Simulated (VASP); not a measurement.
GaSe:

```
Se Ga
1.0
     3.74200    0.00000    0.00000
    -1.87100    3.24067    0.00000
     0.00000    0.00000   15.91900
Se Ga
4 4
Direct
  0.66667 0.33333 0.40000
  0.33333 0.66667 0.90000
  0.66667 0.33333 0.10000
  0.33333 0.66667 0.60000
  0.66667 0.33333 0.82300
  0.33333 0.66667 0.32300
  0.66667 0.33333 0.67700
  0.33333 0.66667 0.17700
```

```yaml
Program: VASP 6.6.1
Task: single point
Functional: PBE
Potentials_or_basis: VASP PAW PBE potentials, release 64 (Se, Ga_d)
Cutoff: 520 eV
k_mesh: 8 × 8 × 2
Occupations: fermi-dirac, width 0.05 eV
Spin: no spin polarisation
```

On this cell: pressure 3.1 GPa; largest force 1.227 eV/Å; band gap on the k mesh 1.20 eV, direct.

The same run follows on a disturbed copy (atoms moved at random, drawn with an rms of 0.05 Å):

```
Se Ga
1.0
     3.74200    0.00000    0.00000
    -1.87100    3.24067    0.00000
     0.00000    0.00000   15.91900
Se Ga
4 4
Direct
  0.65750 0.32846 0.39961
  0.33448 0.67092 0.89980
  0.67425 0.34228 0.10368
  0.33978 0.66184 0.60391
  0.68451 0.33967 0.81843
  0.33421 0.67454 0.32320
  0.67035 0.35403 0.67175
  0.33753 0.66735 0.17748
```

What changes?

The energy moves by +16.4 meV/atom; pressure 4.1 GPa; largest force 1.671 eV/Å; band gap on the k mesh 1.09 eV, direct.

Forces on the atoms (eV/Å):
```
Se   0.084  0.237 -0.101
Se   0.246  0.062 -0.720
Se   0.005 -0.157 -0.190
Se  -0.520  0.601 -1.037
Ga  -0.229 -0.077  1.653
Ga  -0.065 -0.216  1.176
Ga   0.500 -0.586  0.118
Ga  -0.022  0.135 -0.899
```

Stress tensor (GPa, compression positive):
```
 3.62 -0.26  0.85
-0.26  2.83 -0.07
 0.85 -0.07  5.94
```

Caveats: this functional lacks dispersion, which binds the layers, so the pressure and a relaxed spacing across them are unreliable (some runs); forces of over 1 eV/Å show positions far from the minimum, so gaps and moduli don't describe the material at rest (some runs).

A k mesh can miss the band edges.

Of two timed runs behind this (PBE single point; inputs of 8 atoms), the shorter took 6.1 min of wall time and the longer 19 min, on one MPI rank of Intel Xeon Platinum 8375C (Ice Lake). Launch command: `mpirun -np 1 vasp_std > vasp.out`. The hosts were shared with other jobs.
